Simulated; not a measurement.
AlP: a vibration from a frozen displacement

Computed with DFT PBE, scalar-relativistic, plane waves, PAW. The runs took a 420 eV cutoff, a Γ-centred 12×12×4 mesh and Gaussian smearing (0.05 eV). No spin polarisation. Energies are free energies at this smearing, counted from the undisturbed cell; pressure is positive in compression.

Zero of the scan (relaxed at this level; this wurtzite form isn't the usual structure):

```
CELL_PARAMETERS angstrom
3.88762 0.00000 0.00000
-1.94381 3.36678 0.00000
0.00000 0.00000 6.38084
ATOMIC_POSITIONS crystal
Al 0.33333 0.66667 0.00005
Al 0.66667 0.33333 0.50005
P 0.33333 0.66667 0.37495
P 0.66667 0.33333 0.87495
```

Atom 3 (P) is moved by x along the Cartesian unit vector (-0.500, -0.866, 0.000); the cell and all other atoms stay fixed. The cell's volume is 83.52 Å³; the moved atoms weigh 30.974 u together and the others 84.937 u. Some rows repeat others by symmetry and weren't run.

```
  x (Å)  ΔE (meV/cell) total force on the moved atoms along the move (eV/Å) pressure (GPa)
-0.3000         444.90                                                3.0387          1.5549
-0.2700         358.68                                                2.7101          1.2548
-0.2400         282.21                                                2.3893          0.9894
-0.2100         215.26                                                2.0753          0.7577
-0.1800         157.63                                                1.7674          0.5589
-0.1200          69.70                                                1.1665          0.2566
-0.0600          17.37                                                0.5797          0.0775
 0.0000           0.00                                                0.0000          0.0182
 0.0600          17.37                                               -0.5797          0.0775
 0.1200          69.70                                               -1.1665          0.2566
 0.1800         157.63                                               -1.7674          0.5589
 0.2100         215.26                                               -2.0753          0.7577
 0.2400         282.21                                               -2.3893          0.9894
 0.2700         358.68                                               -2.7101          1.2548
 0.3000         444.90                                               -3.0387          1.5549
```

What frequency belongs to this motion?

The force constant is k = −dF/dx = 9.662 eV/Å², from the parabola through x = -0.0600, 0 and 0.0600. In every cell the moved atoms swing against the rest, so the mass is μ = m₁m₂/(m₁ + m₂) = 22.697 u, and ν̃ = 521.5 cm⁻¹ × √(|k|/μ) = 340 cm⁻¹. The pattern needn't be a normal mode: ν̃² is then a weighted mean of the squared nonzero frequencies at the zone centre of this cell, taken without macroscopic field, so it lies between the lowest and the highest of them.

How far does the harmonic law reach?

At x = -0.300 Å, kx²/2 = 434.79 meV against the computed 444.90 meV (+2.3 %): the well is still close to harmonic there.

The pressure changes with x². What does that say about the frequency under compression?

With E = k(V)x²/2, k ∝ V^(−2γ) and x scaling with the cell as V^(1/3), P − P0 = −∂E/∂V = (2γ − 2/3) ΔE/V. At x = 0.1200 Å, V(P − P0) = 83.52 × 0.23842 / 160.2 eV = 124.28 meV and ΔE = 69.70 meV, so γ = 1/3 + V(P − P0)/(2ΔE) = 1.22. This is the Grüneisen parameter of the motion under uniform scaling of the cell: shrinking the cell evenly by 1 % in volume raises the frequency by about 1.22 %.

Cost: 8 runs of about 2.8 core-minutes in all, on Intel Xeon Platinum 8488C (Sapphire Rapids) (shared hosts).

The displaced phosphorus sits in a stiff, nearly harmonic well, as expected for a directional, polar covalent Al–P network. Sideways motion bends the axial bond while stretching some of the inclined bonds and compressing others. A mirror plane makes the two directions equivalent, so odd terms in the energy cancel. What remains is a slight hardening at large amplitude, probably because steepening repulsion in the compressed bonds outweighs softening in the stretched ones.

The value of 340 cm⁻¹ lies well below the familiar transverse optical frequency of AlP, but this doesn't indicate overly soft bonds. Moving only one of the two phosphorus atoms mixes bond-stretching optical motion with a much softer shear of the layers against each other.

The positive Grüneisen parameter fits bonds that stiffen as they shorten. It doesn't show that every contributing mode hardens: low-frequency shear modes in tetrahedral semiconductors often soften under pressure, and the stiffer optical components could mask this here.
